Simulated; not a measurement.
This script drives the DFT code, driven from Python.

The script, `bands.py`:
```python
# -*- coding: utf-8 -*-
"""Bands of V3Si along a path through the zone."""

from collections import Counter

import dft as az
import numpy as np
from pymatgen.core import Structure


def main():
    lattice = az.Lattice.of(
        (-2.460986, 2.460986, 2.460986),
        (2.460986, -2.460986, 2.460986),
        (2.460986, 2.460986, -2.460986),
    )
    sites = [
        ("V", (0.5, 0.5, 0.0)),
        ("V", (0.5, 0.0, 0.5)),
        ("V", (0.0, 0.5, 0.5)),
        ("Si", (0.0, 0.0, 0.0)),
    ]
    system = az.Crystal(lattice=lattice)
    for symbol, position in sites:
        system = system.atom(symbol, position)
    system = system.moments(V=1.5)

    # high-symmetry points in fractions of the reciprocal vectors
    path = [
        ("G", (0.0, 0.0, 0.0)),
        ("H", (0.5, -0.5, 0.5)),
        ("N", (0.0, 0.0, 0.5)),
        ("G", (0.0, 0.0, 0.0)),
        ("P", (0.25, 0.25, 0.25)),
        ("H", (0.5, -0.5, 0.5)),
    ]
    job = system.calculation()
    job = job.spin("collinear").occupations("fermi_dirac")
    job = job.kpoints(density=3.4).functional("lda")
    job = job.band_structure([point for _, point in path], intervals=10)
    job = job.scf(extra_bands=10)
    job = job.density_of_states(method="smearing", broadening_width=0.3, nscf_kmesh_spacing=0.24)
    job = job.band_table()
    planned = job.session().plan(threads=1)
    facts = planned.describe()
    print("plan:", facts["n_bands"], "bands,", len(facts["kpoints_frac"]), "k-points, plane waves", facts["n_pw_range"], "grid", facts["fft_dense"])
    out = planned.execute()
    rep = out.report

    energy = rep["free_energy_ev"]
    print("V3Si: {:.6f} eV = {:.6f} Ry = {:.6f} Ha".format(energy, energy / 13.605693, energy / 27.211386))
    print("Fermi level {:.4f} eV, {} k-points, {} symmetry operations".format(rep["fermi_energy_ev"], rep["n_kpoints"], rep["n_symmetry_ops"]))

    dos = out.density_of_states()
    energy = np.asarray(dos.energies_ev) - dos.fermi_ev
    top = min(levels[-1] for levels in rep["eigenvalues_ev"]) - dos.fermi_ev  # the computed bands end here
    for spin, channel in enumerate(dos.channels):
        g = np.asarray(channel.g_bin_mean_per_ev)
        peak = np.where(np.abs(energy) < 8, g, 0).argmax()
        print(f"channel {spin}: g(E_F) = {np.interp(0.0, energy, g):.3f} states/eV, highest peak within 8 eV {g[peak]:.2f} at {energy[peak]:.2f} eV")
    grid = np.arange(-10, min(6, top), 0.25)
    columns = [grid] + [np.interp(grid, energy, ch.g_bin_mean_per_ev) for ch in dos.channels]
    np.savetxt("dos_v3si.dat", np.column_stack(columns), fmt="%.3f", header="E-EF (eV), states/eV by channel")

    final = Structure(out.lattice.cell_ang, [s.symbol for s in out.lattice.sites], [s.position_frac for s in out.lattice.sites])
    # shortest distances, periodic images included
    for index, site in enumerate(final):
        near = final.get_neighbors(site, 4.5)
        edge = 1.15 * min(n.nn_distance for n in near)
        shell = Counter((round(n.nn_distance, 2), n.specie.symbol) for n in near if n.nn_distance < edge)
        print(f"{index:2d} {site.specie.symbol:2s}", ", ".join(f"{count} {symbol} at {d:.2f}" for (d, symbol), count in sorted(shell.items())))

    bands = out.band_structure()
    fermi = bands.fermi_energy_ev
    print(f"zero of the bands: {fermi:.3f} eV, the Fermi level found on the SCF mesh")
    for spin, channel in enumerate(bands.channels):
        levels = channel.eigenvalues_ev - fermi
        crossing = [b for b in range(levels.shape[1]) if levels[:, b].min() < 0 < levels[:, b].max()]
        print(f"channel {spin}: bands that cross the Fermi level on this path:", [b + 1 for b in crossing] or "none")
        shown = crossing or sorted(np.argsort(np.abs(levels).min(axis=0))[:2])
        for k, row in zip(bands.kpoints_frac, levels[:, shown]):
            print(f"{k[0]:7.3f} {k[1]:7.3f} {k[2]:7.3f}  ", " ".join(f"{e:8.3f}" for e in row))


if __name__ == "__main__":
    main()
```

It is started by `python bands.py`. How long does it take on 1 thread of Intel(R) Xeon(R) Platinum 8259CL CPU @ 2.50GHz (Skylake/Cascade Lake), on a shared host, and how much memory does it need?

It took about 15 s, with a peak of 0.5 GiB, for 1 run of the engine.

```console
$ python bands.py
DeckWarning: basis.ecutwfc = 420 eV, auto-derived from the records' recommended cutoffs: set by V (normal level)
plan: 32 bands, 20 k-points, plane waves [1150, 1189] grid [30, 30, 30]
RunWarning: the starting moments were not kept: the SCF closed with an absolute magnetisation of 1.9e-6 μB, where they sum to 4.5 μB in size (3 sites). That is at most 0.1 of that sum. Measured as dr2_m measures the in/out step, that magnetisation stands [...]
V3Si: -9187.295714 eV = -675.253786 Ry = -337.626893 Ha
Fermi level 13.5173 eV, 20 k-points, 48 symmetry operations
channel 0: g(E_F) = 2.126 states/eV, highest peak within 8 eV 4.12 at 2.17 eV
channel 1: g(E_F) = 2.126 states/eV, highest peak within 8 eV 4.12 at 2.17 eV
 0 V  2 Si at 2.46, 4 V at 2.46
 1 V  2 Si at 2.46, 4 V at 2.46
 2 V  2 Si at 2.46, 4 V at 2.46
 3 Si 6 V at 2.46
zero of the bands: 13.517 eV, the Fermi level found on the SCF mesh
channel 0: bands that cross the Fermi level on this path: [20, 21, 22]
  0.000   0.000   0.000      0.082    0.082    0.082
  0.050  -0.050   0.050     -0.371    0.095    0.095
  0.100  -0.100   0.100     -0.803    0.133    0.133
  0.150  -0.150   0.150     -0.702    0.174    0.174
  0.200  -0.200   0.200     -0.250    0.122    0.122
  0.250  -0.250   0.250     -0.137   -0.137    0.278
  0.300  -0.300   0.300     -0.528   -0.528   -0.465
  0.350  -0.350   0.350     -1.086   -0.935   -0.935
  0.400  -0.400   0.400     -1.457   -1.294   -1.294
  0.450  -0.450   0.450     -1.591   -1.555   -1.555
  0.500  -0.500   0.500     -1.655   -1.655   -1.620
  0.450  -0.450   0.500     -1.640   -1.607   -1.604
  0.400  -0.400   0.500     -1.595   -1.564   -1.462
  0.350  -0.350   0.500     -1.522   -1.478   -1.259
  0.300  -0.300   0.500     -1.422   -1.337   -1.026
  0.250  -0.250   0.500     -1.299   -1.146   -0.779
  0.200  -0.200   0.500     -1.159   -0.916   -0.522
  0.150  -0.150   0.500     -1.010   -0.657   -0.263
  0.100  -0.100   0.500     -0.855   -0.380   -0.081
  0.050  -0.050   0.500     -0.740   -0.153   -0.099
  0.000   0.000   0.500     -0.700   -0.214    0.136
  0.000   0.000   0.450     -0.532   -0.357    0.059
  0.000   0.000   0.400     -0.597   -0.196   -0.072
  0.000   0.000   0.350     -0.831   -0.194    0.170
  0.000   0.000   0.300     -1.032   -0.289    0.259
  0.000   0.000   0.250     -1.165   -0.341    0.214
  0.000   0.000   0.200     -1.144   -0.337    0.172
  0.000   0.000   0.150     -0.904   -0.268    0.135
  0.000   0.000   0.100     -0.536   -0.140    0.107
  0.000   0.000   0.050     -0.142    0.008    0.089
  0.000   0.000   0.000      0.082    0.082    0.082
  0.025   0.025   0.025     -0.137   -0.137    0.101
  0.050   0.050   0.050     -0.510   -0.510    0.150
  0.075   0.075   0.075     -0.830   -0.830    0.211
  0.100   0.100   0.100     -1.017   -1.017    0.269
  0.125   0.125   0.125     -1.038   -1.038    0.314
  0.150   0.150   0.150     -0.923   -0.923    0.335
  0.175   0.175   0.175     -0.720   -0.720    0.314
  0.200   0.200   0.200     -0.485   -0.485    0.140
  0.225   0.225   0.225     -0.310   -0.310   -0.044
  0.250   0.250   0.250     -0.219   -0.219   -0.219
  0.275   0.175   0.275     -0.398   -0.150   -0.150
  0.300   0.100   0.300     -0.586   -0.218   -0.218
  0.325   0.025   0.325     -0.714   -0.431   -0.431
  0.350  -0.050   0.350     -0.850   -0.687   -0.687
  0.375  -0.125   0.375     -1.011   -0.933   -0.933
  0.400  -0.200   0.400     -1.185   -1.154   -1.154
  0.425  -0.275   0.425     -1.357   -1.345   -1.345
  0.450  -0.350   0.450     -1.508   -1.504   -1.504
  0.475  -0.425   0.475     -1.615   -1.615   -1.600
  0.500  -0.500   0.500     -1.655   -1.655   -1.620
channel 1: bands that cross the Fermi level on this path: [20, 21, 22]
  0.000   0.000   0.000      0.082    0.082    0.082
  0.050  -0.050   0.050     -0.371    0.095    0.095
  0.100  -0.100   0.100     -0.803    0.133    0.133
  0.150  -0.150   0.150     -0.702    0.174    0.174
  0.200  -0.200   0.200     -0.250    0.122    0.122
  0.250  -0.250   0.250     -0.137   -0.137    0.278
  0.300  -0.300   0.300     -0.528   -0.528   -0.465
  0.350  -0.350   0.350     -1.086   -0.935   -0.935
  0.400  -0.400   0.400     -1.457   -1.294   -1.294
  0.450  -0.450   0.450     -1.591   -1.555   -1.555
  0.500  -0.500   0.500     -1.655   -1.655   -1.620
  0.450  -0.450   0.500     -1.640   -1.607   -1.604
  0.400  -0.400   0.500     -1.595   -1.564   -1.462
  0.350  -0.350   0.500     -1.522   -1.478   -1.259
  0.300  -0.300   0.500     -1.422   -1.337   -1.026
  0.250  -0.250   0.500     -1.299   -1.146   -0.779
  0.200  -0.200   0.500     -1.159   -0.916   -0.522
  0.150  -0.150   0.500     -1.010   -0.657   -0.263
  0.100  -0.100   0.500     -0.855   -0.380   -0.081
  0.050  -0.050   0.500     -0.740   -0.153   -0.099
  0.000   0.000   0.500     -0.700   -0.214    0.136
  0.000   0.000   0.450     -0.532   -0.357    0.059
  0.000   0.000   0.400     -0.597   -0.196   -0.072
  0.000   0.000   0.350     -0.831   -0.194    0.170
  0.000   0.000   0.300     -1.032   -0.289    0.259
  0.000   0.000   0.250     -1.165   -0.341    0.214
  0.000   0.000   0.200     -1.144   -0.337    0.172
  0.000   0.000   0.150     -0.904   -0.268    0.135
  0.000   0.000   0.100     -0.536   -0.140    0.107
  0.000   0.000   0.050     -0.142    0.008    0.089
  0.000   0.000   0.000      0.082    0.082    0.082
  0.025   0.025   0.025     -0.137   -0.137    0.101
  0.050   0.050   0.050     -0.510   -0.510    0.150
  0.075   0.075   0.075     -0.830   -0.830    0.211
  0.100   0.100   0.100     -1.017   -1.017    0.269
  0.125   0.125   0.125     -1.038   -1.038    0.314
  0.150   0.150   0.150     -0.923   -0.923    0.335
  0.175   0.175   0.175     -0.720   -0.720    0.314
  0.200   0.200   0.200     -0.485   -0.485    0.140
  0.225   0.225   0.225     -0.310   -0.310   -0.044
  0.250   0.250   0.250     -0.219   -0.219   -0.219
  0.275   0.175   0.275     -0.398   -0.150   -0.150
  0.300   0.100   0.300     -0.586   -0.218   -0.218
  0.325   0.025   0.325     -0.714   -0.431   -0.431
  0.350  -0.050   0.350     -0.850   -0.687   -0.687
  0.375  -0.125   0.375     -1.011   -0.933   -0.933
  0.400  -0.200   0.400     -1.185   -1.154   -1.154
  0.425  -0.275   0.425     -1.357   -1.345   -1.345
  0.450  -0.350   0.450     -1.508   -1.504   -1.504
  0.475  -0.425   0.475     -1.615   -1.615   -1.600
  0.500  -0.500   0.500     -1.655   -1.655   -1.620
```
(Warnings from the package without file and line, shortened.)

It writes `dos_v3si.dat`:
```text
# E-EF (eV), states/eV by channel
-10.000 0.015 0.015
-9.750 0.063 0.063
-9.500 0.135 0.135
-9.250 0.207 0.207
-9.000 0.271 0.271
-8.750 0.397 0.397
-8.500 0.604 0.604
-8.250 0.982 0.982
-8.000 0.888 0.888
-7.750 0.359 0.359
-7.500 0.071 0.071
-7.250 0.006 0.006
-7.000 0.000 0.000
-6.750 0.000 0.000
-6.500 0.000 0.000
-6.250 0.000 0.000
-6.000 0.000 0.000
-5.750 0.002 0.002
-5.500 0.027 0.027
-5.250 0.177 0.177
-5.000 0.514 0.514
-4.750 0.823 0.823
-4.500 0.854 0.854
-4.250 0.839 0.839
-4.000 0.829 0.829
-3.750 1.224 1.224
-3.500 1.751 1.751
-3.250 2.055 2.055
-3.000 1.793 1.793
-2.750 1.017 1.017
-2.500 0.538 0.538
-2.250 0.789 0.789
-2.000 1.942 1.942
-1.750 2.866 2.866
-1.500 2.755 2.755
-1.250 2.282 2.282
-1.000 2.215 2.215
-0.750 2.634 2.634
-0.500 2.675 2.675
-0.250 2.341 2.341
0.000 2.126 2.126
0.250 2.830 2.830
0.500 3.478 3.478
0.750 3.190 3.190
1.000 2.797 2.797
1.250 2.730 2.730
1.500 2.916 2.916
1.750 3.264 3.264
2.000 3.872 3.872
2.250 4.035 4.035
2.500 2.706 2.706
2.750 1.130 1.130
3.000 0.513 0.513
3.250 0.528 0.528
3.500 0.797 0.797
3.750 0.909 0.909
4.000 0.796 0.796
```

Notes:
- Total energies depend on the potentials; only differences at equal settings carry meaning. A total without «per atom» is that of the cell as typed.
- The SCF didn't keep the moments it started from (some shrank, vanished or turned); what is printed is the state reached.
- For a metal this k-point mesh is coarse: on a finer one energies can move by several to tens of meV an atom and pressures by half a GPa or more, differences at one mesh by less.
- The zero of the levels is a convention of the potentials, so an absolute Fermi energy is no work function.
- This cell is a computed structure, which may not be the phase found in nature.
- Gaps and levels are Kohn-Sham values on a finite set of k-points.
- The computed bands are complete only to about 4.1 eV above the Fermi level; beyond that the density of states is undercounted.

(Lines on the test bed's own set-up are left out of the output.)
